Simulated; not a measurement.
A plane-wave DFT run (scalar-relativistic PAW potentials unless the input names others): input and command.

```yaml
crystal:
  lattice:
    - [-2.0445068118, 2.0445068118, 1.7532906501]
    - [2.0445068118, -2.0445068118, 1.7532906501]
    - [2.0445068118, 2.0445068118, -1.7532906501]
  atoms:
    - { symbol: Hg, position: [0.0, 0.0, 0.0] }
basis:
  ecutwfc: 420
kpoints:
  mp_grid: { grid: [16, 16, 16], kspacing: 0.3 }
hamiltonian:
  xc: pbe
scf:
  occupations: { method: gaussian, width: 0.1 }
  max_iter: 50
output:
  forces: true
  eigenvalues: true
  stress: true
```

```bash
dft run input.yaml --threads 1 --pin off --max-ram 1331MiB --backend cpu --events-out ev --progress --plain --runs-dir out
```

**Question.** What is wrong with this input?

**Answer.** The program refuses it, because of a mesh typed together with a spacing (kpoints.mp_grid.kspacing: not typed → 0.3). Without that key it is accepted.

Abridged log:
```
Error: invalid value for `kpoints.mp_grid.kspacing`: mutually exclusive with `grid` — set one or the other
```